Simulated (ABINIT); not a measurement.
**InRh in ABINIT: the effect of functional**

The system is InRh.

```
In Rh
1.0
     3.19600    0.00000    0.00000
     0.00000    3.19600    0.00000
     0.00000    0.00000    3.19600
In Rh
1 1
Direct
  0.50000 0.50000 0.50000
  0.00000 0.00000 0.00000
```

Alike in all runs:

* Program: ABINIT 10.8.3 (patched build)
* Task: equation of state
* k mesh: 8 × 8 × 8
* Occupations: fermi-dirac, width 0.05 eV
* Spin: no spin polarisation

```tsv
functional	potentials or basis	cutoff	V0 of scaled cells (Å³/atom)	B0 (GPa)
LDA	JTH PAW LDA v2.0	599 eV	?	?
PBEsol	JTH PAW PBE v2.0	599 eV	16.23	174
r2SCAN	JTH PAW PBE v2.0	707 eV	16.47	171
```

**Question.** What does the run with functional LDA give?

**Answer.** V0 of scaled cells 15.79 Å³/atom; B0 185 GPa.

Caveats: pressures at fixed basis lie under the slope of the energies; the PAW data sets were made with another functional, which shifts forces and pressure a little (some runs).

Runs at the PBE level aren't shown here.

Wall times with 2 atoms in the input: LDA equation of state, 2 min; PBEsol equation of state, 2.7 min; r2SCAN equation of state, 8.4 min. They ran on one thread of Arm Neoverse V2. Each time covers all that its run computed. The hosts were shared with other jobs, which can slow a run.
